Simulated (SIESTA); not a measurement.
Runs of SIESTA 5.4.2 on Sn2Pt. It takes space group Fm-3m (No. 225, cubic). The conventional cell has a = 6.425 Å, b = 6.425 Å, c = 6.425 Å, α = 90.00°, β = 90.00°, γ = 90.00°. Pt (site symmetry m-3m) is surrounded by 8 Sn at 2.78 Å. Sn (site symmetry -43m) has 4 Pt at 2.78 Å as nearest neighbours. 

```csv
task,level,potentials or basis,cell,k mesh,optimiser,force tolerance,stress tolerance (GPa),grid cutoff,gap on the mesh (eV),pressure (GPa),V0 of scaled cells (Å³/atom),B0 (GPa)
relaxation of cell and atoms,PBEsol,"PseudoDojo 0.4 standard (PBEsol files), DZP (energy shift 0.003 Ry; two zetas on semicore shells)",relaxed,5 × 5 × 5,Broyden,0.01 eV/Å,0.05,1200 Ry,none,0.0,-,-
band structure,LDA,"PseudoDojo 0.4 standard (LDA files), DZP (energy shift 0.003 Ry; two zetas on semicore shells)",as given,7 × 7 × 7,-,-,-,800 Ry,none,(b),-,-
band structure,PBEsol,"PseudoDojo 0.4 standard (PBEsol files), DZP (energy shift 0.003 Ry; two zetas on semicore shells)",as given,7 × 7 × 7,-,-,-,800 Ry,none,3.6,-,-
equation of state,LDA,"PseudoDojo 0.4 standard (LDA files), DZP (energy shift 0.003 Ry; two zetas on semicore shells)",as given,7 × 7 × 7,-,-,-,800 Ry,-,-,(a),108
equation of state,PBEsol,"PseudoDojo 0.4 standard (PBEsol files), DZP (energy shift 0.003 Ry; two zetas on semicore shells)",as given,7 × 7 × 7,-,-,-,800 Ry,-,-,22.83,103
```

Alike in all rows: no spin polarisation; smearing fermi-dirac 0.05 eV; energy shift 0.003 Ry.

Question: Estimate the missing entries.

Answer: (a) 22.29; (b) 0.9.

Caveats: short orbitals over semicore shells can move pressures by several GPa; the basis of atomic orbitals isn't converged, which shifts pressures, moduli and gaps.

A k mesh can miss the band edges, and the runs leave out spin-orbit coupling on Pt, Sn.

A gap of «none» marks a metal or a gap under the smearing width.

Not every run made on this cell is shown here.

Wall times with 3 atoms in the input: LDA band structure, 81 s; PBEsol band structure, 1.7 min; PBEsol cell relaxation, 4.8 min; LDA equation of state, 10 min; PBEsol equation of state, 11 min. They ran on one thread of Arm Neoverse V2 or Intel Xeon Platinum 8375C (Ice Lake). The times give a sense of scale, and aren't a controlled comparison. The hosts were shared, so the times are rough.
